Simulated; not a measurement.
**AgAu: the effect of functional**

Crystal: AgAu.

```xyz
2
Lattice="1.4576 0.8415 4.7306 -1.4576 0.8415 4.7306 0.0000 -1.6831 4.7306" Properties=species:S:1:pos:R:3 pbc="T T T"
Au    0.0000    0.0000    7.0960
Ag    0.0000    0.0000    0.0000
```

The cell comes from a database or a generator and needn't be the stable form of this composition.

Alike in all runs:

| Property | Result |
| --- | --- |
| Program | unnamed code |
| Task | band structure |
| Potentials or basis | all-electron LAPW, scalar-relativistic |
| Cutoff | 242 eV (chosen from the basis error) |
| Basis error allowed | 0.001 eV/atom |
| k mesh | 11 × 11 × 11 |
| Occupations | fermi-dirac, width 0.05 eV |
| Spin | no spin polarisation |

```tsv
functional	pressure (GPa)
PBEsol	?
LDA	-9.3
r2SCAN	-0.3
```

Question: What does the run with functional PBEsol give?

Answer: Pressure -4.8 GPa.

Time and hardware: 3 timed runs behind this (inputs of 2 atoms) took 60 to 82 s of wall time each, on one thread of Arm Neoverse V2. The hosts were shared, and the program was a development build.
